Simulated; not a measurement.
Crystal: VSe2.

```xyz
3
Lattice="3.3550 0.0000 0.0000 -1.6775 2.9055 0.0000 0.0000 0.0000 6.1340" Properties=species:S:1:pos:R:3 pbc="T T T"
Se    1.6775    0.9685    4.6005
Se    0.0000    1.9370    1.5335
V     0.0000    0.0000    0.0000
```

Alike in all runs: program unnamed; functional PBE; potentials or basis built-in PAW; cutoff 420 eV (not typed: the program's choice for these potentials); k mesh 9 × 9 × 5; occupations fermi-dirac, width 0.05 eV.

The same cell was started in several ways:

| start | free energy over the lowest (meV/atom) | net moment (μB) | site or absolute moments (μB) | gap |
| --- | --- | --- | --- | --- |
| collinear spin, ferromagnetic start of up to 2 μB | 0.0 | 0.68 | Se -0.04; V +0.66 | none (metal or under the smearing width) |
| no spin polarisation | 5.4 | - | - | none (metal or under the smearing width) |
| collinear spin, random start of up to 1.02 μB | 0.0 | -0.68 | Se +0.04; V -0.66 | none (metal or under the smearing width) |

Allowing spin polarisation gains 5 meV/atom. A still lower state may exist.

Time and hardware: 3 timed runs behind this (PBE single point; inputs of 3 atoms) took 1.9 to 6.6 s of wall time each, on 2 threads of Arm Neoverse V2. The hosts were shared with other jobs. The program was a development build.
